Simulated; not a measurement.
**Course of a relaxation: Sr2FeO4**

The guess for Sr2FeO4 was made by a generator: random cell by space group and Wyckoff sites (P-62m, No. 189). The dimensions are guesses.

```xyz
7
Lattice="5.9324 0.0000 0.0000 -2.9662 5.1376 0.0000 0.0000 0.0000 3.9032" Properties=species:S:1:pos:R:3 pbc="T T T"
Sr    0.0000    3.4251    0.0000
Sr    2.9662    1.7125    0.0000
Fe    0.0000    0.0000    1.9516
O     2.1887    0.0000    0.0000
O    -1.0944    1.8955    0.0000
O     1.8718    3.2421    0.0000
O     0.0000    0.0000    0.0000
```

Level of theory: DFT PBE, scalar-relativistic, plane waves, PAW. Cutoff 420 eV, Gaussian smearing, Γ-centred meshes. Cell and atoms relax first on a coarse mesh and then on a finer one. In between, the cell is made exact in the group found at 0.06 Å. In metals the finer mesh still leaves noise of several meV/atom or more. The steps can't lower the symmetry of their start. Collinear spin, starting moments Fe 4.0 μB.

Steps on the 3×3×4 mesh (7 atoms, 10 steps). The free energy counts from the last step; the plane-wave basis is renewed at times, which shifts energy and pressure.

```csv
step,ΔF (meV/atom),V (Å³/atom),P (GPa),largest force component (eV/Å)
1,1206.1,16.99,38.72,4.558
2,568.3,18.45,20.46,2.828
3,168.1,19.52,7.22,0.948
4,84.3,19.82,1.97,0.217
5,77.8,20.17,0.40,0.116
6,77.2,20.32,-0.01,0.002
7,20.6,20.32,3.28,0.032
8,5.4,21.62,0.07,0.126
9,5.4,21.93,-0.10,0.027
10,0.0,21.93,-0.01,0.026
```

The relaxed structure, after a last relaxation on the converged mesh:

```cif
data_structure
_symmetry_space_group_name_H-M 'P 1'
_symmetry_Int_Tables_number 1
_cell_length_a 7.0488
_cell_length_b 7.0488
_cell_length_c 3.5697
_cell_angle_alpha 90.000
_cell_angle_beta 90.000
_cell_angle_gamma 120.000
_cell_volume 153.60
loop_
_atom_site_label
_atom_site_type_symbol
_atom_site_fract_x
_atom_site_fract_y
_atom_site_fract_z
_atom_site_occupancy
Sr1 Sr 0.33333 0.66667 0.00000 1
Sr2 Sr 0.66667 0.33333 0.00000 1
Fe1 Fe 0.00000 0.00000 0.50000 1
O1 O 0.35310 0.00000 0.00000 1
O2 O 0.00000 0.35310 0.00000 1
O3 O 0.64690 0.64690 0.00000 1
O4 O 0.00000 0.00000 0.00000 1
```

The symmetry stays P-62m (No. 189). The volume per atom grows by 29.1 %, from 17.0 to 21.9 Å³. The shortest distance goes from 1.88 Å (Sr–O) to 1.78 Å (Fe–O). The ratio c/a of the conventional cell changes by a factor of 0.77. The energy falls by about 1.2 eV/atom (the start's value is from the coarse mesh). Sr has 3 O at 2.28 Å; around Fe lie 2 O at 1.78 Å; around O on a site of symmetry m2m lie 2 Sr at 2.28 Å and 1 O at 2.49 Å; 1 more site not described.

```
Volume per atom                           : 21.94 Å³
Density                                   : 3.19 g/cm³
Formation energy                          : −0.89 eV/atom
Gap on the 6×6×10 mesh of the 7-atom cell : 0 eV (a metal)
Net moment per atom                       : 0.46 μB
Moment by site                            : Fe 3.0; O -0.2 (×3) μB
```

The zero of energy is the elements' standard structures at the same level (O₂ as a molecule); no fitted shifts are applied.

The last run used collinear spin and Gaussian smearing of 0.10 eV. In such compounds of Fe a zero gap at this level may well be an artefact, since no Hubbard U is applied. Another magnetic order may lie lower. A structure relaxed within its symmetry needn't be a true minimum. In all, the 4 runs took 6.1 min on 1 thread of Intel(R) Xeon(R) Gold 6455B (Sapphire Rapids) (shared host). Another cell of Sr2FeO4 relaxed alike, in I4/mmm (a Materials Project cell), lies 1.36 eV/atom lower, so this cell isn't the stable form at this level. Site moments count only spheres around the atoms; the net moment includes the space between them.
